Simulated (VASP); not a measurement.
GaP: single point with PBEsol

GaP:

```xyz
2
Lattice="4.0134 0.0000 0.0000 -2.0067 3.4757 0.0000 2.0067 1.1586 2.9830" Properties=species:S:1:pos:R:3 pbc="T T T"
P     0.0000    2.3171    1.4915
Ga    2.0067    1.1586    0.7458
```

Measurements of this composition are mostly on another form, of space group No. 216.

```json
{
 "Program": "VASP 6.6.1",
 "Task": "single point",
 "Functional": "PBEsol",
 "Potentials or basis": "VASP PAW PBE potentials, release 64 (P, Ga_d)",
 "Cutoff": "520 eV",
 "k mesh": "9 × 9 × 12",
 "Occupations": "gaussian, width 0.1 eV",
 "Spin": "no spin polarisation",
 "Dipole correction": "no",
 "Further INCAR settings": "ALGO = Fast; EDIFF = 1e-06; NBANDS = 16; ISYM = 0"
}
```

| Item | Value |
| --- | --- |
| Pressure | -1.5 GPa |
| Largest force | 1.011 eV/Å |
| Band gap on the k mesh | 0.73 eV, indirect (least direct gap 1.24 eV) |

Forces on the atoms (eV/Å):
```
P    0.000  0.000 -1.011
Ga   0.000  0.000  1.011
```

Stress tensor (GPa, compression positive):
```
-7.24  0.00  0.00
 0.00 -7.24  0.00
 0.00  0.00 10.01
```

Levels at points of the mesh, in eV from the valence-band top:
```tsv
k point	band 7	band 8	band 9	band 10	band 11	band 12
(0.00, 0.00, 0.00)	-0.12	-0.12	0.00	1.24	3.35	3.35
(0.00, 0.00, 0.50)	-6.72	-1.55	-1.55	0.73	4.26	4.26
```

It took 2.6 min on 1 thread of Intel(R) Xeon(R) 6975P-C (Granite Rapids), with other jobs on the host, peak memory 0.41 GiB.

Caveat: the PAW data sets were made with another functional, which shifts forces and pressure a little; an odd mesh through Γ misses points on the zone boundary, where band edges often lie.
